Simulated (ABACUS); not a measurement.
Write an ASE script for ABACUS 3.10.1 that does the following.

```
Task                                          : single point
Functional                                    : PBE
Potentials or basis                           : SG15 ONCV 1.2 PBE
Cutoff                                        : 1252 eV
Density cutoff                                : 5007 eV
Basis                                         : plane waves
k mesh                                        : 7 × 7 × 4
Occupations                                   : fermi-dirac, width 0.05 eV
Spin                                          : no spin polarisation
Radial cutoff of the potentials (pseudo_rcut) : 7 bohr
SCF threshold on the density                  : 1e-08
Max SCF steps                                 : 100
Eigensolver                                   : dav
Mixing                                        : broyden
Mixing share                                  : 0.7
Symmetry key                                  : 1
```

The structure of CuO (Tenorite) lies in CuO.cif:

```cif
data_CuO
_cell_length_a 2.90398402
_cell_length_b 2.90398402
_cell_length_c 5.13210000
_cell_angle_alpha 97.78081912
_cell_angle_beta 97.78081912
_cell_angle_gamma 72.31643215
_space_group_name_H-M_alt 'P1'
_space_group_name_Hall 'P 1'
_space_group_IT_number 1
loop_
_space_group_symop_operation_xyz
'x,y,z'
loop_
_atom_site_label
_atom_site_type_symbol
_atom_site_symmetry_multiplicity
_atom_site_Wyckoff_symbol
_atom_site_fract_x
_atom_site_fract_y
_atom_site_fract_z
_atom_site_occupancy
Cu1 Cu 1 a 0.4968000000 0.0032000000 0.5000000000 1
Cu2 Cu 1 a 0.0032000000 0.4968000000 0.0000000000 1
O1 O 1 a 0.4056000000 0.5714000000 0.7537000000 1
O2 O 1 a 0.5714000000 0.4056000000 0.2537000000 1
```

One way to write it, as run:

run_abacus.py

```python
"""ABACUS run from a structure file: ASE reads it, the script writes STRU, KPT and INPUT."""
import re
import subprocess
from ase.io import read
from ase.units import Bohr

atoms = read("CuO.cif")
atoms = atoms[(-atoms.numbers).argsort(kind="stable")]  # ABACUS lists atoms element by element
pseudo = {'Cu': 'Cu_ONCV_PBE-1.2.upf', 'O': 'O_ONCV_PBE-1.2.upf'}
orbital = {}
magmoms = None
kmesh = [7, 7, 4]
params = {
    'suffix': 'CuO',
    'calculation': 'scf',
    'basis_type': 'pw',
    'pseudo_dir': './',
    'symmetry': 1,
    'dft_functional': 'pbe',
    'ecutwfc': 92,
    'pseudo_rcut': 7,
    'nspin': 1,
    'nbands': 30,
    'ks_solver': 'dav',
    'smearing_method': 'fd',
    'smearing_sigma': 0.00367493,
    'scf_thr': 1e-08,
    'scf_nmax': 100,
    'mixing_type': 'broyden',
    'mixing_beta': 0.7,
    'cal_force': 1,
    'cal_stress': 1,
    'out_chg': 1,
    'out_pot': 2,
    'out_elf': 1,
}

symbols = atoms.get_chemical_symbols()
elements = list(dict.fromkeys(symbols))
lines = ["ATOMIC_SPECIES"] + [f"{e} {atoms.get_masses()[symbols.index(e)]:.4f} {pseudo[e]}" for e in elements]
if orbital:
    lines += ["", "NUMERICAL_ORBITAL"] + [orbital[e] for e in elements]
lines += ["", "LATTICE_CONSTANT", f"{1 / Bohr:.10f}", "", "LATTICE_VECTORS"]
lines += [" ".join(f"{x:.10f}" for x in v) for v in atoms.cell]
lines += ["", "ATOMIC_POSITIONS", "Direct"]
for e in elements:
    lines += ["", e, "0.0", str(symbols.count(e))]
    for i, p in enumerate(atoms.get_scaled_positions(wrap=False)):
        if symbols[i] == e:
            mag = "" if magmoms is None else " mag " + " ".join(str(x) for x in (magmoms[i] if isinstance(magmoms[i], list) else [magmoms[i]]))
            lines.append(" ".join(f"{x:.10f}" for x in p) + " 1 1 1" + mag)
open("STRU", "w").write("\n".join(lines) + "\n")
open("KPT", "w").write("K_POINTS\n0\nGamma\n%d %d %d 0 0 0\n" % tuple(kmesh))
open("INPUT", "w").write("INPUT_PARAMETERS\n" + "".join(f"{k:<20s}{v}\n" for k, v in params.items()))

done = subprocess.run(['mpirun', '-np', '4', 'abacus'])
if done.returncode:
    raise SystemExit(done.returncode)
log = open("OUT.CuO/running_scf.log").read()
print("final energy (eV):", re.findall(r"FINAL_ETOT_IS (\S+)", log))
```

Potentials or basis: SG15 ONCV 1.2 PBE, plane waves.

Command:

```sh
$ OMP_NUM_THREADS=1 python run_abacus.py > log
```

It gave:

| Item | Value |
| --- | --- |
| Pressure | 5.8 GPa |
| Largest force | 0.768 eV/Å |
| Band gap on the k mesh | none (metal or under the smearing width) |

Caveat: the run has no spin polarisation; semilocal functionals often make such compounds metallic where correlation or magnetic order opens a gap, which also shifts bond lengths.

It took 58 s on 4 MPI ranks on Intel(R) Xeon(R) Platinum 8259CL CPU @ 2.50GHz (Skylake/Cascade Lake) (shared host), peak memory 0.4 GiB a rank.
